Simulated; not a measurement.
# GdPd3 (Pm-3m): further runs

The runs below take GdPd3 through single point, relaxation of cell and atoms, with PBE, PBE+D3(BJ).

Program: an electronic-structure code. These are calculated values, not measurements. Logs are shortened: lines on timing, memory, paths and dates and some standing lists are left out, and cuts for length are marked.

### Step 1. The crystal as given

It takes space group Pm-3m (No. 221, cubic). The conventional cell has a = 4.080 Å, b = 4.080 Å, c = 4.080 Å, α = 90.00°, β = 90.00°, γ = 90.00°. Gd (site symmetry m-3m) has 12 Pd at 2.88 Å as nearest neighbours. Pd (site symmetry 4/mmm) is surrounded by 4 Gd at 2.88 Å and 8 Pd at 2.88 Å.

### Step 2. Single point, PBE, collinear spin, ferromagnetic start

File input.yaml:

```yaml
crystal:
  lattice:
    - [4.08, 0.0, 0.0]
    - [0.0, 4.08, 0.0]
    - [0.0, 0.0, 4.08]
  atoms:
    - { symbol: Gd, position: [0.0, 0.0, 0.0], spin: 7.0 }
    - { symbol: Pd, position: [0.5, 0.5, 0.0] }
    - { symbol: Pd, position: [0.5, 0.0, 0.5] }
    - { symbol: Pd, position: [0.0, 0.5, 0.5] }
hamiltonian:
  xc: pbe
  pseudopotentials: { kind: paw }
magnetization:
  spin_polarized: true
kpoints:
  mp_grid: { grid: [7, 7, 7] }
scf:
  occupations: { method: gaussian, width: 0.025 }
output:
  forces: true
  stress: true
  eigenvalues: true
  write_density: true
  write_potential: true
  elf: true
  volumetric_format: npy
```

Potentials or basis: built-in PAW.

The run is started by

```console
dft run input.yaml --threads 2 --pin off --max-ram 5632MiB --backend cpu --events-out ev --progress --plain --runs-dir out
```

Standard output:

```text
Warning: RAYON_NUM_THREADS=2 ignored (pool sized by the plan → 2); use --threads N
Engine: dft, x86_64-unknown-linux-gnu
Pseudopotentials: kind: paw
Pseudopotential: Gd, paw, valence charge 18, recommended cutoff 420 eV (normal), Gd.paw
Pseudopotential: Pd, paw, valence charge 18, recommended cutoff 420 eV (normal), Pd.paw
Functional definition: PBE
  parameter kappa = 0.804
  parameter beta = 0.06672455060314922
  exchange = pbe_x(kappa = kappa, mu = beta*pi^2/3)
  correlation = pbe_c(beta = beta)
Crystal: 4 atoms, lattice volume = 67.917 Å³
Basis set: ecut = 420 eV, 1357 PW (Γ), exchange–correlation on 60×60×60 points (8 copies of the dense FFT grid, shifted against one another)
Bands: 48, of which v1, the nominal top of the filled ones, is band 36 counted from 1 (35 counted from 0)
Symmetry: 48 space group operations
Space group: Pm-3m (ITA 221), of the structure as read, at distance tolerance 4.1e-5 Å
Magnetic group: BNS 221.92 (UNI 1594), of the structure as read, at distance tolerance 4.1e-5 Å
k-points: 20 of 343
Non-local potential: Gd, projectors of the file, l = 0: 3, l = 1: 2, l = 2: 2, l = 3: 3
Non-local potential: Pd, projectors of the file, l = 0: 2, l = 1: 2, l = 2: 2, l = 3: 1
PAW form: soft (Blöchl's): semilocal exchange-correlation on the pseudo side does not see the compensation charge
PAW one-centre angular grid: Gd, 590 points (default); XC on 64 Gauss nodes
PAW one-centre angular grid: Pd, 590 points (default); XC on 64 Gauss nodes
Initial density: superposition of atomic densities (chi_scale 0.1, normalization cell, long waves kept (reshape's long-wave potential 0.00 eV rms))
Starting moments: Σ|m| = 7 μB on 1 of 4 sites
Initial wavefunctions: pseudopotential atomic-orbital guess
Functional: x = pbe(κ = 0.804, μ = 0.2195149727645171), c = pbe(β = 0.06672455060314922)
SCF iter   1: F=—  HF=-30271.054542 eV  |F-HF|=—  |Δ(HF+E_count)|=         —  Δρ=1.72e-1 (↑1.72e-1 ↓1.70e-1)  dr2=1.34e2  dr2_m=2.07e-2  M=7.083 μB ∫|m|=7.146 μB  β_m=0.30  ethr=3.10e-3  ⟨swp⟩=6.0  Hψ=6582  notcnv=0
Mixer restart at iter 1: flushing history
preconditioner: auto → Kerker (q_TF=auto, 2.755 Å⁻¹)  [metal: Δε(μ)=0.021 eV  Ē_g=8.567 eV  σ=0.025 eV  W_gap=0.41  n_scr=26 (ndim 8)  ℏωp=30.6 eV  f_vac=0.000  D(μ)=2.75/eV (n_scr^D=26)]
spin=Collinear: Kerker preconditioning applied to the charge; magnetization (m = ρ↑ − ρ↓) channel mixes plain (no charge-response kernel on spin).
SCF iter   2: F=—  HF=-30255.265344 eV  |F-HF|=—  |Δ(HF+E_count)|=    1.58e1  Δρ=4.82e-2 (↑4.45e-2 ↓4.82e-2)  dr2=1.00e1  dr2_m=3.26e-2  M=7.039 μB ∫|m|=7.039 μB  β_m=0.35  ethr=3.10e-3  ⟨swp⟩=3.7  Hψ=4464  notcnv=0  defer=118
SCF iter   3: F=—  HF=-30253.783332 eV  |F-HF|=—  |Δ(HF+E_count)|=    1.48e0  Δρ=2.02e-2 (↑1.85e-2 ↓2.02e-2)  dr2=8.03e-1  dr2_m=4.89e-2  M=7.004 μB ∫|m|=7.005 μB  β_m=0.45  ethr=3.10e-3  ⟨swp⟩=2.3  Hψ=3365  notcnv=0  defer=124
SCF iter   4: F=—  HF=-30253.824504 eV  |F-HF|=—  |Δ(HF+E_count)|=   4.12e-2  Δρ=1.30e-2 (↑8.48e-3 ↓1.30e-2)  dr2=1.72e-1  dr2_m=2.88e-2  M=6.995 μB ∫|m|=7.002 μB  β_m=0.64  ethr=1.12e-3  ⟨swp⟩=2.3  Hψ=2858  notcnv=0  defer=121
SCF iter   5: F=—  HF=-30254.050452 eV  |F-HF|=—  |Δ(HF+E_count)|=   2.26e-1  Δρ=7.71e-3 (↑1.83e-3 ↓7.71e-3)  dr2=6.25e-2  dr2_m=8.34e-3  M=7.050 μB ∫|m|=7.050 μB  β_m=0.82  ethr=2.38e-4  ⟨swp⟩=2.8  Hψ=3870  notcnv=0  defer=122
SCF iter   6: F=—  HF=-30254.084309 eV  |F-HF|=—  |Δ(HF+E_count)|=   3.39e-2  Δρ=1.84e-3 (↑1.23e-3 ↓1.84e-3)  dr2=7.28e-3  dr2_m=4.97e-4  M=7.055 μB ∫|m|=7.069 μB  β_m=0.81  ethr=8.67e-5  ⟨swp⟩=3.0  Hψ=3405  notcnv=0  defer=122
SCF iter   7: F=—  HF=-30254.084716 eV  |F-HF|=—  |Δ(HF+E_count)|=   4.07e-4  Δρ=6.66e-4 (↑4.58e-4 ↓6.66e-4)  dr2=1.75e-3  dr2_m=2.52e-5  M=7.055 μB ∫|m|=7.065 μB  β_m=0.90  ethr=1.01e-5  ⟨swp⟩=2.0  Hψ=2989  notcnv=0  defer=121
SCF iter   8: F=—  HF=-30254.084393 eV  |F-HF|=—  |Δ(HF+E_count)|=   3.23e-4  Δρ=2.37e-4 (↑2.37e-4 ↓2.00e-4)  dr2=1.64e-4  dr2_m=1.52e-6  M=7.055 μB ∫|m|=7.065 μB  β_m=0.95  ethr=2.44e-6  ⟨swp⟩=2.0  Hψ=2873  notcnv=0  defer=121
SCF iter   9: F=—  HF=-30254.084344 eV  |F-HF|=—  |Δ(HF+E_count)|=   4.91e-5  Δρ=5.06e-5 (↑4.71e-5 ↓5.06e-5)  dr2=7.95e-6  dr2_m=1.58e-7  M=7.055 μB ∫|m|=7.064 μB  β_m=0.98  ethr=2.28e-7  ⟨swp⟩=2.4  Hψ=2632  notcnv=0  defer=121
SCF iter  10: F=—  HF=-30254.084341 eV  |F-HF|=—  |Δ(HF+E_count)|=   3.36e-6  Δρ=1.41e-5 (↑1.11e-5 ↓1.41e-5)  dr2=4.57e-7  dr2_m=2.38e-8  M=7.055 μB ∫|m|=7.065 μB  β_m=0.99  ethr=1.10e-8  ⟨swp⟩=2.0  Hψ=2955  notcnv=0  defer=121
SCF iter  11: F=—  HF=-30254.084341 eV  |F-HF|=—  |Δ(HF+E_count)|=   1.06e-7  Δρ=6.94e-6 (↑6.94e-6 ↓5.83e-6)  dr2=9.73e-8  dr2_m=1.72e-9  M=7.055 μB ∫|m|=7.065 μB  β_m=0.90  ethr=6.35e-10  ⟨swp⟩=2.0  Hψ=3125  notcnv=0  defer=121
SCF iter  12: F=-30254.084341 eV  HF=-30254.084341 eV  |F-HF|=1.42e-8  |Δ(HF+E_count)|=   1.17e-8  Δρ=3.47e-6 (↑1.41e-6 ↓3.47e-6)  dr2=2.06e-8  dr2_m=1.52e-9  M=7.055 μB ∫|m|=7.065 μB  ethr=1.35e-10  ⟨swp⟩=13.5  Hψ=13514  notcnv=0
SCF 1 converged in 12 iterations: F = -30254.084341 eV  dr2 = 2.06e-8
SCF converged after 12 iterations
Magnetization: 7.0554 μB (39.5277 up, 32.4723 down)
Absolute magnetization: 7.0672 μB (∫|ρ↑−ρ↓|, with the PAW one-centre terms)
Spin contamination: 0.0153 ħ² per cell (⟨S²⟩ above its minimum at these occupations)
Per-site moments (μB) at R_I (Å): [(6.925728291806578, 1.1900607127369596), (0.008505376369503954, 1.1900607127369596), (0.008505376369502746, 1.1900607127369596), (0.008505376369502292, 1.1900607127369596)]
Free energy (F): -30254.084341 eV
Harris-Foulkes:  -30254.084341 eV  (|F-HF|=1.42e-8)
Internal energy: -30254.083529 eV  (E = F + TS)
E sigma→0 (E₀):  -30254.083935 eV
Entropy (-TS):   -0.000812 eV (-0.203 meV/atom)
Fermi energy:    18.978452 eV
--- Per-component energies (eV) ---
  E_band       = -354.949188
  E_kinetic    = 1956.151067
  E_local      = -7176.473067  (includes V_loc(G=0)·N_el)
  E_nonlocal   = 940.108118
  E_hartree    = 2957.833817
  E_xc         = -743.788306
  E_vxc        = -893.769704  (∫ρ·V_xc dr)
  E_paw        = -17702.324608  (= ΣΔE_a)
  E_vpaw       = -1096.637885  (= ΣTr[D̂ρ^β])
  E_aug_tail   = 0.000555  (compensation charges beyond the density's cutoff)
  E_ewald      = -10485.591104
  E_smearing   = -0.000812  (= −TS)
  E_closure    = -0.000000  (closes the sum)
  Σ components = -30254.084341   (vs F -30254.084341, Δ=0.00e0)
--- Forces (eV/Å), atoms counted from 1 ---
  atom   1  Gd    -0.00000000    -0.00000000     0.00000000
  atom   2  Pd     0.00000000    -0.00000000     0.00000000
  atom   3  Pd     0.00000000    -0.00000000    -0.00000000
  atom   4  Pd     0.00000000     0.00000000    -0.00000000
  max |Σ_I F_I| component: 7.26e-29 eV/Å
--- Stress (GPa, compression-positive) ---
        6.817067       0.000000       0.000000
        0.000000       6.817067       0.000000
        0.000000       0.000000       6.817067
  P = ⅓ Tr σ = 6.8171 GPa (68.171 kbar)
--- Band table (eV; the first three rows and the last of 40) ---
  k-point 0 ↑: bands = ["-65.0573", "-65.0285", "-65.0285", "-30.8867", "-30.8867", "-30.8867", "-30.8263", "-30.8263", "-30.8263", "-30.6468", "-30.6468", "-30.6468", "-25.2247", "-2.6977", "-2.6977", "-2.6977", "12.5647", "13.9541", "13.9541", "14.3836", "14.4672", "14.4672", "14.4672", "15.2715", "15.2715", "15.2715", "15.2835", "15.2835", "15.2835", "15.2928", "16.5353", "16.5353", "16.5353", "17.8361", "17.8361", "18.3482", "18.8121", "18.8121", "18.8121", "22.4857", "22.4857", "22.7494", "22.7494", "22.7494", "25.0294", "25.0294", "25.0294", "29.7756"]
  k-point 1 ↑: bands = ["-65.0560", "-65.0298", "-65.0285", "-30.8827", "-30.8827", "-30.8819", "-30.8276", "-30.8276", "-30.8266", "-30.6530", "-30.6495", "-30.6495", "-25.2223", "-2.7334", "-2.7014", "-2.7014", "12.8273", "14.0955", "14.1111", "14.5034", "14.5275", "14.6018", "14.6018", "15.2577", "15.2577", "15.2652", "15.2930", "15.2930", "15.3014", "15.3077", "16.4397", "16.6387", "16.6387", "17.7207", "17.8631", "18.2235", "18.4398", "18.4398", "18.8124", "21.0841", "22.3391", "22.4684", "22.4684", "23.3962", "24.9660", "25.3611", "25.3611", "28.7230"]
  k-point 2 ↑: bands = ["-65.0526", "-65.0332", "-65.0285", "-30.8724", "-30.8724", "-30.8702", "-30.8316", "-30.8316", "-30.8273", "-30.6679", "-30.6556", "-30.6556", "-25.2168", "-2.8124", "-2.7097", "-2.7097", "13.5427", "14.4197", "14.5292", "14.6764", "14.7901", "14.9466", "14.9466", "15.2330", "15.2330", "15.2480", "15.3642", "15.3642", "15.3703", "15.3817", "16.1822", "16.8691", "16.8691", "17.4341", "17.6447", "17.6447", "17.8236", "17.9745", "18.8133", "19.2861", "21.7148", "21.7148", "21.9912", "23.4783", "24.8335", "26.4369", "26.4369", "27.6526"]
  k-point 19 ↓: bands = ["-65.0359", "-65.0345", "-65.0345", "-30.9089", "-30.9075", "-30.9075", "-30.8128", "-30.7690", "-30.7690", "-30.7679", "-30.6115", "-30.6115", "-22.1627", "-0.6455", "-0.6339", "-0.6339", "14.3260", "14.3932", "14.3932", "14.7709", "15.9960", "15.9960", "16.1311", "16.6233", "16.7621", "16.7621", "16.8960", "16.8960", "18.2068", "18.2068", "18.4940", "18.7444", "20.2618", "20.3695", "20.3695", "20.4682", "20.4849", "20.4849", "20.6854", "21.1816", "21.4863", "21.4863", "21.8994", "21.8994", "22.7463", "25.8429", "25.8429", "29.7905"]
```

Run time: 7 s. Hardware: 2 threads of Intel Xeon Platinum 8375C at 2.90GHz (Ice Lake), shared host; peak memory 0.55 GiB.

Results:

* Free energy: -30254.0843 eV
* Pressure: 6.8 GPa
* Band gap on the k mesh: none (metal or under the smearing width)
* Net moment: 7.06 μB per cell
* Absolute moment: 7.07 μB per cell
* Site moments: Gd +6.93; Pd +0.01 μB

Caveat: spin-orbit coupling is left out, which moves the levels of the heavy elements; without U or exact exchange the f levels are misplaced, which can close gaps and shift moments and volumes. The state reached can hang on the start; a lower one may exist.

### Step 3. Single point, PBE, collinear spin, ferromagnetic start

input.yaml, as its differences from that of step 2:

```diff
@@ -18,3 +18,3 @@
 scf:
-  occupations: { method: gaussian, width: 0.025 }
+  occupations: { method: gaussian, width: 0.026 }
 output:
@@ -23,5 +23 @@
   eigenvalues: true
-  write_density: true
-  write_potential: true
-  elf: true
-  volumetric_format: npy
```

Potentials or basis: built-in PAW.

The run is started by

```console
dft run input.yaml --threads 2 --pin off --max-ram 5632MiB --backend cpu --events-out ev --progress --plain --runs-dir out
```

Standard output:

```text
[... 82 lines left out ...]
  k-point 1 ↑: bands = ["-65.0560", "-65.0298", "-65.0285", "-30.8827", "-30.8827", "-30.8819", "-30.8276", "-30.8276", "-30.8266", "-30.6530", "-30.6495", "-30.6495", "-25.2222", "-2.7334", "-2.7013", "-2.7013", "12.8273", "14.0955", "14.1111", "14.5034", "14.5275", "14.6018", "14.6018", "15.2577", "15.2577", "15.2652", "15.2930", "15.2930", "15.3015", "15.3077", "16.4397", "16.6387", "16.6387", "17.7207", "17.8631", "18.2235", "18.4398", "18.4398", "18.8124", "21.0841", "22.3391", "22.4684", "22.4684", "23.3962", "24.9661", "25.3611", "25.3611", "28.7230"]
  k-point 2 ↑: bands = ["-65.0526", "-65.0332", "-65.0285", "-30.8724", "-30.8724", "-30.8702", "-30.8316", "-30.8316", "-30.8273", "-30.6679", "-30.6557", "-30.6557", "-25.2168", "-2.8123", "-2.7097", "-2.7097", "13.5427", "14.4197", "14.5292", "14.6764", "14.7901", "14.9466", "14.9466", "15.2330", "15.2330", "15.2480", "15.3642", "15.3642", "15.3703", "15.3817", "16.1822", "16.8691", "16.8691", "17.4341", "17.6447", "17.6447", "17.8236", "17.9745", "18.8133", "19.2861", "21.7148", "21.7148", "21.9913", "23.4783", "24.8336", "26.4369", "26.4369", "27.6526"]
  k-point 19 ↓: bands = ["-65.0359", "-65.0345", "-65.0345", "-30.9089", "-30.9075", "-30.9075", "-30.8129", "-30.7690", "-30.7690", "-30.7679", "-30.6115", "-30.6115", "-22.1626", "-0.6454", "-0.6339", "-0.6339", "14.3260", "14.3931", "14.3931", "14.7709", "15.9960", "15.9960", "16.1312", "16.6233", "16.7621", "16.7621", "16.8960", "16.8960", "18.2068", "18.2068", "18.4940", "18.7443", "20.2619", "20.3696", "20.3696", "20.4682", "20.4849", "20.4849", "20.6854", "21.1817", "21.4864", "21.4864", "21.8995", "21.8995", "22.7463", "25.8429", "25.8429", "29.7905"]
```

Run time: 5.5 s. Hardware: 2 threads of Intel Xeon Platinum 8375C at 2.90GHz (Ice Lake), shared host; peak memory 0.52 GiB.

Results:

* Free energy: -30254.0844 eV
* Pressure: 6.8 GPa
* Band gap on the k mesh: none (metal or under the smearing width)
* Net moment: 7.06 μB per cell
* Absolute moment: 7.07 μB per cell
* Site moments: Gd +6.93; Pd +0.01 μB

Caveat: spin-orbit coupling is left out, which moves the levels of the heavy elements; without U or exact exchange the f levels are misplaced, which can close gaps and shift moments and volumes. The state reached can hang on the start; a lower one may exist.

### Step 4. Relaxation of cell and atoms, PBE+D3(BJ), collinear spin, ferromagnetic start

input.yaml, as its differences from that of step 3:

```diff
@@ -13,2 +13,3 @@
   pseudopotentials: { kind: paw }
+  dispersion: d3bj
 magnetization:
@@ -18,3 +19,3 @@
 scf:
-  occupations: { method: gaussian, width: 0.026 }
+  occupations: { method: fermi_dirac, width: 0.05 }
 output:
@@ -22,2 +23,5 @@
   stress: true
-  eigenvalues: true
+relax:
+  f_tol: 0.01
+  max_steps: 40
+  cell: { stress_tol: 0.05 }
```

The run is started by

```console
dft run input.yaml --threads 2 --pin off --max-ram 5632MiB --backend cpu --events-out ev --progress --plain --runs-dir out
```

Run time: 15 s. Hardware: 2 threads of Intel Xeon Platinum 8375C at 2.90GHz (Ice Lake), shared host; peak memory 0.49 GiB.

It converged, with:

| Item | Value |
| --- | --- |
| Free energy | -30256.6908 eV |
| Relaxed volume | 17.03 Å³/atom |
| Relaxed cell | a = 4.084 Å, b = 4.084 Å, c = 4.084 Å, α = 90.00°, β = 90.00°, γ = 90.00° |
| Space group after relaxing (to 0.05 Å) | Pm-3m (No. 221) |
| Energy gained by relaxing | 0.1 meV/atom |
| Ionic steps | 3 |
| Pressure after relaxing | 0.0 GPa |
| Net moment | 7.04 μB per cell |
| Absolute moment | 7.06 μB per cell |
| Site moments | Gd +6.93; Pd +0.01 μB |

Step by step:
| step | energy change (eV) | largest force (eV/Å) | volume (Å³) |
| --- | --- | --- | --- |
| 1 | 0.0000 | 0.0000 | 67.92 |
| 2 | -0.0002 | 0.0000 | 68.13 |
| 3 | -0.0003 | 0.0000 | 68.13 |

Final structure:
```
Gd Pd
1.0
     4.08433    0.00000    0.00000
     0.00000    4.08433    0.00000
     0.00000    0.00000    4.08433
Gd Pd
1 3
Direct
  0.00000 0.00000 0.00000
  0.50000 0.50000 0.00000
  0.50000 0.00000 0.50000
  0.00000 0.50000 0.50000
```

Caveat: the plane-wave basis is chosen anew once the cell has moved, so the energies of steps on either side of that aren't comparable; spin-orbit coupling is left out, which moves the levels of the heavy elements; without U or exact exchange the f levels are misplaced, which can close gaps and shift moments and volumes. Zero-point motion and thermal expansion aren't in these numbers.

### Step 5. Overview

| task | level | cell | smearing | gap on the mesh (eV) | pressure (GPa) | moment (μB) |
| --- | --- | --- | --- | --- | --- | --- |
| single point | PBE | as given | gaussian 0.025 eV | none | 6.8 | 7.06 |
| single point | PBE | as given | gaussian 0.026 eV | none | 6.8 | 7.06 |
| relaxation of cell and atoms | PBE+D3(BJ) | relaxed | fermi-dirac 0.05 eV | - | 0.0 | 7.04 |

Alike in all rows: potentials or basis built-in PAW; spin collinear, ferromagnetic start; k mesh 7 × 7 × 7; cutoff (eV) 420.

Caveats: spin-orbit coupling is left out, which moves the levels of the heavy elements; without U or exact exchange the f levels are misplaced, which can close gaps and shift moments and volumes; the plane-wave basis is chosen anew once the cell has moved, so the energies of steps on either side of that aren't comparable (some runs).

Total energies depend on the potentials used, so only differences within one code and one set of settings carry meaning.
